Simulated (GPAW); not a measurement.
# HfS2 (P-3m1) in GPAW: notebook

The runs below take HfS2 through relaxation of cell and atoms, single point, with RPBE+D4, PBE, PBE0.

Everything below comes from runs of GPAW 26.7.0. Logs are shortened: lines on timing, memory, paths and dates and some standing lists are left out, and cuts for length are marked. The log counts tension as positive stress, the text compression.

## Step 1: Starting point

Symmetry: P-3m1, No. 164, trigonal system. The conventional cell has a = 3.640 Å, b = 3.640 Å, c = 6.056 Å, α = 90.00°, β = 90.00°, γ = 120.00°. Hf (site symmetry -3m) is surrounded by 6 S at 2.54 Å. S (site symmetry 3m) has 3 Hf at 2.54 Å as nearest neighbours.

The cell is a database's computed one.

## Step 2: Relaxation of cell and atoms, RPBE+D4, target pressure -1 GPa, at which the enthalpy is minimised

Input file run.py:

```python
from ase.calculators.mixing import SumCalculator
from ase.filters import FrechetCellFilter
from ase.io import read, write
from ase.optimize import BFGS
from ase.units import GPa
from dftd4.ase import DFTD4
from gpaw import GPAW, PW

atoms = read('HfS2.cif')

calc = GPAW(mode=PW(600),
            xc='RPBE',
            kpts={'size': (6, 6, 3), 'gamma': True},
            occupations={'name': 'fermi-dirac', 'width': 0.05},
            nbands=24,
            convergence={'density': 1e-05, 'energy': 1e-05},
            maxiter=150,
            txt='gpaw.txt')
atoms.calc = SumCalculator([calc, DFTD4(method='rpbe')])
opt = BFGS(FrechetCellFilter(atoms, scalar_pressure=-1 * GPa), trajectory='relax.traj', logfile='-')
done = opt.run(fmax=0.01, steps=40)
calc.write('gs.gpw')
write('result.traj', atoms)
print('Converged:', done)
print('Cell:', atoms.cell.cellpar().round(4))
print('Volume:', round(atoms.get_volume(), 4))
print(atoms.get_scaled_positions().round(5))
```

Input file HfS2.cif:

```cif
data_HfS2
_cell_length_a 3.63966418
_cell_length_b 3.63966418
_cell_length_c 6.05556247
_cell_angle_alpha 90.00000000
_cell_angle_beta 90.00000000
_cell_angle_gamma 120.00000000
_space_group_name_H-M_alt 'P1'
_space_group_name_Hall 'P 1'
_space_group_IT_number 1
loop_
_space_group_symop_operation_xyz
'x,y,z'
loop_
_atom_site_label
_atom_site_type_symbol
_atom_site_symmetry_multiplicity
_atom_site_Wyckoff_symbol
_atom_site_fract_x
_atom_site_fract_y
_atom_site_fract_z
_atom_site_occupancy
Hf1 Hf 1 a 0.0000000000 0.0000000000 0.0000000000 1
S1 S 1 a 0.3333333333 0.6666666667 0.2360479500 1
S2 S 1 a 0.6666666667 0.3333333333 0.7639520500 1
```

Potentials or basis: the program's PAW data sets (release 1.2.1) made for this functional, pw.

Run with:

```sh
OMP_NUM_THREADS=1 python run.py
```

gpaw.txt:

```text
__  _  _
 | _ |_)|_||  |
 |__||  | ||/\| - 26.7.0

Input parameters:
  mode=PW(ecut=600.0),
  convergence={'density': 1e-05, 'energy': 1e-05},
  kpts=MonkhorstPack(size=(6, 6, 3), gamma=True),
  maxiter=150,
  nbands=24,
  occupations=Occupations(name='fermi-dirac', width=0.05),
  xc=XC(name='RPBE')

Diagonalizing LCAO Hamiltonian
Converting LCAO to pw mode

            S

        S

       Hf

Atoms  # Å, Bohr magnetons
|   | symbol |         x |        y |        z |    initial magnetic moments |
|---|--------|-----------|----------|----------|-----------------------------|
| 0 |     Hf |  0.000000 | 0.000000 | 0.000000 | ( 0.0000,  0.0000,  0.0000) |
| 1 |      S | -0.000000 | 2.101361 | 1.429403 | ( 0.0000,  0.0000,  0.0000) |
| 2 |      S |  1.819832 | 1.050681 | 4.626159 | ( 0.0000,  0.0000,  0.0000) |

Unit cell  # Å
| periodic |         x |        y |        z |  lengths |     angles |
|----------|-----------|----------|----------|----------|------------|
|      yes |  3.639664 | 0.000000 | 0.000000 | 3.639664 |  90.000000 |
|      yes | -1.819832 | 3.152042 | 0.000000 | 3.639664 |  90.000000 |
|      yes |  0.000000 | 0.000000 | 6.055562 | 6.055562 | 120.000000 |

Number of symmetries: 12
Symmetry operations  # r_c * U_cc + t_c -> r_c
|    | kind |            matrix            |
|----|------|------------------------------|
|  0 |  σ   |  1, 1, 0,  0,-1, 0,  0, 0, 1 |
|  1 |  S6  |  1, 1, 0, -1, 0, 0,  0, 0,-1 |
|  2 |  E   |  1, 0, 0,  0, 1, 0,  0, 0, 1 |
|  3 |  C2  |  1, 0, 0, -1,-1, 0,  0, 0,-1 |
|  4 |  C2  |  0, 1, 0,  1, 0, 0,  0, 0,-1 |
|  5 |  C3  |  0, 1, 0, -1,-1, 0,  0, 0, 1 |
|  6 |  S6  |  0,-1, 0,  1, 1, 0,  0, 0,-1 |
|  7 |  σ   |  0,-1, 0, -1, 0, 0,  0, 0, 1 |
|  8 |  σ   | -1, 0, 0,  1, 1, 0,  0, 0, 1 |
|  9 |  i   | -1, 0, 0,  0,-1, 0,  0, 0,-1 |
| 10 |  C3  | -1,-1, 0,  1, 0, 0,  0, 0, 1 |
| 11 |  C2  | -1,-1, 0,  0, 1, 0,  0, 0,-1 |
[... 224 lines left out ...]
Unit cell  # Å
| periodic |         x |         y |         z |  lengths |     angles |
|----------|-----------|-----------|-----------|----------|------------|
|      yes |  3.642041 | -0.000000 |  0.000000 | 3.642041 |  90.000000 |
|      yes | -1.821020 |  3.154100 | -0.000000 | 3.642041 |  90.000000 |
|      yes |  0.000000 | -0.000000 |  6.062045 | 6.062045 | 120.000000 |

Number of symmetries: 12
Symmetry operations  # r_c * U_cc + t_c -> r_c
|    | kind |            matrix            |
|----|------|------------------------------|
|  0 |  σ   |  1, 1, 0,  0,-1, 0,  0, 0, 1 |
|  1 |  S6  |  1, 1, 0, -1, 0, 0,  0, 0,-1 |
|  2 |  E   |  1, 0, 0,  0, 1, 0,  0, 0, 1 |
|  3 |  C2  |  1, 0, 0, -1,-1, 0,  0, 0,-1 |
|  4 |  C2  |  0, 1, 0,  1, 0, 0,  0, 0,-1 |
|  5 |  C3  |  0, 1, 0, -1,-1, 0,  0, 0, 1 |
|  6 |  S6  |  0,-1, 0,  1, 1, 0,  0, 0,-1 |
|  7 |  σ   |  0,-1, 0, -1, 0, 0,  0, 0, 1 |
|  8 |  σ   | -1, 0, 0,  1, 1, 0,  0, 0, 1 |
|  9 |  i   | -1, 0, 0,  0,-1, 0,  0, 0,-1 |
| 10 |  C3  | -1,-1, 0,  1, 0, 0,  0, 0, 1 |
| 11 |  C2  | -1,-1, 0,  0, 1, 0,  0, 0,-1 |
[... 200 lines left out ...]
Forces  # eV/Ang
|        x |        y |        z |
|----------|----------|----------|
|  0.00000 |  0.00000 |  0.00000 |  # Hf   0
|  0.00000 | -0.00000 |  0.27624 |  # S    1
| -0.00000 |  0.00000 | -0.27624 |  # S    2

Diagonalizing LCAO Hamiltonian
Converting LCAO to pw mode

            S

        S

       Hf

Atoms  # Å, Bohr magnetons
|   | symbol |         x |        y |        z |    initial magnetic moments |
|---|--------|-----------|----------|----------|-----------------------------|
| 0 |     Hf |  0.000000 | 0.000000 | 0.000000 | ( 0.0000,  0.0000,  0.0000) |
| 1 |      S | -0.000000 | 2.105124 | 1.448696 | ( 0.0000,  0.0000,  0.0000) |
| 2 |      S |  1.823091 | 1.052562 | 4.626938 | ( 0.0000,  0.0000,  0.0000) |
[... 465 lines left out ...]
         S

       Hf

Atoms  # Å, Bohr magnetons
|   | symbol |         x |         y |        z |    initial magnetic moments |
|---|--------|-----------|-----------|----------|-----------------------------|
| 0 |     Hf |  0.000000 | -0.000000 | 0.000000 | ( 0.0000,  0.0000,  0.0000) |
| 1 |      S | -0.000004 |  2.098478 | 1.458228 | ( 0.0000,  0.0000,  0.0000) |
| 2 |      S |  1.817334 |  1.049237 | 4.610965 | ( 0.0000,  0.0000,  0.0000) |

Unit cell  # Å
| periodic |         x |        y |         z |  lengths |     angles |
|----------|-----------|----------|-----------|----------|------------|
|      yes |  3.634665 | 0.000001 | -0.000002 | 3.634665 |  89.999943 |
|      yes | -1.817332 | 3.147712 |  0.000002 | 3.634665 |  90.000057 |
|      yes | -0.000003 | 0.000002 |  6.069193 | 6.069193 | 119.999974 |
[... 221 lines left out ...]
         S

       Hf

Atoms  # Å, Bohr magnetons
|   | symbol |         x |         y |        z |    initial magnetic moments |
|---|--------|-----------|-----------|----------|-----------------------------|
| 0 |     Hf |  0.000000 | -0.000000 | 0.000000 | ( 0.0000,  0.0000,  0.0000) |
| 1 |      S | -0.000005 |  2.096940 | 1.458367 | ( 0.0000,  0.0000,  0.0000) |
| 2 |      S |  1.816003 |  1.048468 | 4.606551 | ( 0.0000,  0.0000,  0.0000) |

Unit cell  # Å
| periodic |         x |        y |         z |  lengths |     angles |
|----------|-----------|----------|-----------|----------|------------|
|      yes |  3.632002 | 0.000001 | -0.000002 | 3.632002 |  89.999948 |
|      yes | -1.816000 | 3.145406 |  0.000002 | 3.632002 |  90.000052 |
|      yes | -0.000003 | 0.000002 |  6.064918 | 6.064918 | 119.999975 |
[... 1874 lines left out ...]
Forces  # eV/Ang
|        x |        y |        z |
|----------|----------|----------|
|  0.00000 | -0.00000 |  0.00000 |  # Hf   0
| -0.00012 |  0.00007 |  0.02077 |  # S    1
|  0.00012 | -0.00007 | -0.02077 |  # S    2

# Writing to gs.gpw (mode='')
```

Run time: 3.1 min. Hardware: 1 thread of Intel Xeon 6975P-C (Granite Rapids), shared host; peak memory 0.26 GiB.

Results:

```
Free energy                                            : -20.8673 eV
Relaxed volume                                         : 22.48 Å³/atom
Relaxed cell                                           : a = 3.633 Å, b = 3.633 Å, c = 5.900 Å, α = 90.00°, β = 90.00°, γ = 120.00°
Space group after relaxing (to 0.05 Å)                 : P-3m1 (No. 164)
Energy change on relaxing (the enthalpy is what falls) : -7.5 meV/atom
Ionic steps                                            : 13
Pressure after relaxing                                : -1.0 GPa
Band gap on the k mesh                                 : 1.14 eV, indirect (least direct gap 1.94 eV)
Dispersion energy per atom                             : -0.502 eV
```

Forces on the atoms (eV/Å):
```
Hf   0.000  0.000  0.000
S    0.000  0.000  0.003
S    0.000  0.000 -0.003
```

Step by step:
| step | energy change (eV) | largest force (eV/Å) | pressure (GPa) | volume (Å³) |
| --- | --- | --- | --- | --- |
| 1 | 0.0000 | 0.3058 | 0.15 | 69.47 |
| 2 | -0.0023 | 0.2205 | -0.32 | 69.64 |
| 3 | -0.0035 | 0.0369 | -1.31 | 69.95 |
| 4 | -0.0038 | 0.0294 | -1.32 | 69.92 |
| 5 | -0.0077 | 0.0149 | -1.24 | 69.44 |
| 6 | -0.0087 | 0.0021 | -1.11 | 69.29 |
| 7 | -0.0097 | 0.0151 | -0.97 | 69.14 |
| 8 | -0.0107 | 0.0283 | -0.87 | 69.00 |
| 9 | -0.0135 | 0.0541 | -0.66 | 68.58 |
| 10 | -0.0180 | 0.0732 | -0.49 | 67.97 |
| 11 | -0.0225 | 0.0656 | -0.51 | 67.34 |
| 12 | -0.0234 | 0.0313 | -0.77 | 67.26 |
| 13 | -0.0225 | 0.0027 | -0.99 | 67.44 |

Final structure:
```
Hf S
1.0
     3.63315    0.00000    0.00002
    -1.81657    3.14640   -0.00002
     0.00002   -0.00001    5.89956
Hf S
1 2
Direct
  0.00000 0.00000 0.00000
  0.33333 0.66667 0.24666
  0.66667 0.33333 0.75334
```

Caveat: the real-space grid changes only in steps as the cell moves; spin-orbit coupling is left out, which moves the levels of the heavy elements; an odd mesh through Γ misses points on the zone boundary, where band edges often lie.

## Step 3: Single point, PBE

Input file run.py:

```python
from ase.dft.bandgap import bandgap
from ase.io import read, write
from ase.units import GPa
from gpaw import GPAW, PW

atoms = read('HfS2.cif')

calc = GPAW(mode=PW(500),
            xc='PBE',
            kpts={'size': (6, 6, 3), 'gamma': True},
            occupations={'name': 'fermi-dirac', 'width': 0.05},
            nbands=24,
            convergence={'density': 1e-05, 'energy': 1e-05},
            maxiter=60,
            txt='gpaw.txt')
atoms.calc = calc
energy = atoms.get_potential_energy()
forces = atoms.get_forces()
stress = atoms.get_stress()
calc.write('gs.gpw')
write('result.traj', atoms)
print(f'Energy: {energy:.6f} eV')
print('Forces (eV/A):')
print(forces.round(4))
print('Stress (GPa):', (stress / GPa).round(3))
print('Fermi level:', round(calc.get_fermi_level(), 4), 'eV')
print(f'Gap: {bandgap(calc)[0]:.4f} eV, direct: {bandgap(calc, direct=True)[0]:.4f} eV')
```

HfS2.cif is that of step 2.

Potentials or basis: GPAW PAW data sets (gpaw-data 1.2.1), pw.

Run with:

```sh
OMP_NUM_THREADS=1 python run.py
```

It took 6.6 s on 1 thread of Intel Xeon 6975P-C (Granite Rapids), shared host; peak memory 0.16 GiB.

The run converged. Its results:

```yaml
Free_energy: -20.4076 eV
Pressure: 2.0 GPa
Largest_force: 0.236 eV/Å
Band_gap_on_the_k_mesh: 1.28 eV, indirect (least direct gap 1.97 eV)
```

Forces in eV/Å, atoms in the order of the input:
```
Hf   0.000  0.000  0.000
S    0.000  0.000  0.236
S    0.000  0.000 -0.236
```

Stress tensor (GPa, compression positive):
```
1.83 0.00 0.00
0.00 1.83 0.00
0.00 0.00 2.49
```

Levels at points of the mesh, in eV from the valence-band top:
```csv
k point,band 8,band 9,band 10,band 11,band 12,band 13,band 14,band 15,band 16,band 17
"(0.00, 0.00, 0.00)",-2.71,-2.71,-0.02,0.00,0.00,2.06,2.06,2.74,5.58,5.61
"(0.50, 0.50, 0.00)",-2.81,-2.39,-2.34,-1.71,-1.20,1.37,4.08,4.10,6.41,6.49
```

Caveat: the cutoff is short for stress and forces, so pressures can be off by a GPa or more; spin-orbit coupling is left out, which moves the levels of the heavy elements; an odd mesh through Γ misses points on the zone boundary, where band edges often lie; this functional lacks dispersion, which binds the layers, so the pressure and a relaxed spacing across them are unreliable.

## Step 4: Single point, PBE0

Input file run.py:

```python
from ase.dft.bandgap import bandgap
from ase.io import read, write
from gpaw import GPAW, PW

atoms = read('POSCAR')

calc = GPAW(mode=PW(450),
            xc='PBE0',
            kpts={'size': (4, 4, 2), 'gamma': True},
            occupations={'name': 'fermi-dirac', 'width': 0.05},
            nbands=19,
            convergence={'density': 1e-05, 'energy': 1e-05},
            maxiter=60,
            txt='gpaw.txt')
atoms.calc = calc
energy = atoms.get_potential_energy()
forces = atoms.get_forces()
calc.write('gs.gpw')
write('result.traj', atoms)
print(f'Energy: {energy:.6f} eV')
print('Forces (eV/A):')
print(forces.round(4))
print('Fermi level:', round(calc.get_fermi_level(), 4), 'eV')
print(f'Gap: {bandgap(calc)[0]:.4f} eV, direct: {bandgap(calc, direct=True)[0]:.4f} eV')
```

Input file POSCAR:

```
HfS2
1.0
    3.6396641800      0.0000000000      0.0000000000
   -1.8198320900      3.1520416411      0.0000000000
    0.0000000000      0.0000000000      6.0555624700
Hf S
1 2
Direct
    0.0000000000      0.0000000000      0.0000000000
    0.3333333333      0.6666666667      0.2360479500
    0.6666666667      0.3333333333      0.7639520500
```

Run with:

```sh
OMP_NUM_THREADS=1 python run.py
```

Run time: 18 min. Hardware: 1 thread of AMD EPYC 9R45 (Zen 5), shared host; peak memory 0.27 GiB.

Results (log left out):

| Property | Result |
| --- | --- |
| Free energy | -20.3393 eV |
| Largest force | 0.023 eV/Å |
| Band gap on the k mesh | 2.74 eV, indirect (least direct gap 3.67 eV) |

Forces on the atoms (eV/Å):
```
Hf   0.000  0.000  0.000
S    0.000  0.000  0.023
S    0.000  0.000 -0.023
```

Levels at points of the mesh, in eV from the valence-band top:
| k point | band 8 | band 9 | band 10 | band 11 | band 12 | band 13 | band 14 | band 15 |
| --- | --- | --- | --- | --- | --- | --- | --- | --- |
| (0.00, 0.00, 0.00) | -3.06 | -3.06 | -0.02 | 0.00 | 0.00 | 3.67 | 3.67 | 4.46 |
| (0.00, 0.00, 0.50) | -3.03 | -3.03 | -1.71 | -0.10 | -0.10 | 3.64 | 3.64 | 4.73 |
| (0.50, 0.50, 0.00) | -3.22 | -2.71 | -2.59 | -1.92 | -1.39 | 2.88 | 5.91 | 5.91 |
| (0.50, 0.50, 0.50) | -3.72 | -2.83 | -2.49 | -1.20 | -0.99 | 2.74 | 5.88 | 5.97 |

Caveat: the k mesh is coarse (spacing up to 0.52 Å⁻¹), so the values aren't converged, least of all with exact exchange; exact exchange converges slowly with the k mesh, and this mesh is small; the PAW data sets were made with another functional, which shifts forces and pressure a little; spin-orbit coupling is left out, which moves the levels of the heavy elements; this functional lacks dispersion, which binds the layers, so the pressure and a relaxed spacing across them are unreliable.

## Step 5: Overview

| task | level | potentials or basis | cell | k mesh | cutoff (eV) | maxiter | optimizer | fmax | max steps | target pressure | other keys | mesh quality | gap on the mesh (eV) | pressure (GPa) | largest force (eV/Å) |
| --- | --- | --- | --- | --- | --- | --- | --- | --- | --- | --- | --- | --- | --- | --- | --- |
| relaxation of cell and atoms | RPBE+D4 | the program's PAW data sets (release 1.2.1) made for this functional, pw | relaxed to -1 GPa | 6 × 6 × 3 | 600 | 150 | BFGS | 0.01 eV/Å | 40 | -1 GPa | - | not flagged | 1.14 | -1.0 | - |
| single point | PBE | GPAW PAW data sets (gpaw-data 1.2.1), pw | as given | 6 × 6 × 3 | 500 | 60 | - | - | - | - | several, not listed | not flagged | 1.28 | 2.0 | 0.24 |
| single point | PBE0 | GPAW PAW data sets (gpaw-data 1.2.1), pw | as given | 4 × 4 × 2 | 450 | 60 | - | - | - | - | - | coarse | 2.74 | - | 0.02 |

Alike in all rows: no spin polarisation; smearing fermi-dirac 0.05 eV.

Caveats: some runs use coarse meshes; spin-orbit coupling is left out, which moves the levels of the heavy elements; an odd mesh through Γ misses points on the zone boundary, where band edges often lie (some runs); this functional lacks dispersion, which binds the layers, so the pressure and a relaxed spacing across them are unreliable (some runs); the real-space grid changes only in steps as the cell moves (some runs); the cutoff is short for stress and forces, so pressures can be off by a GPa or more (some runs); exact exchange converges slowly with the k mesh, and this mesh is small (some runs); the PAW data sets were made with another functional, which shifts forces and pressure a little (some runs).

Total energies depend on the potentials used, so only differences within one code and one set of settings carry meaning.
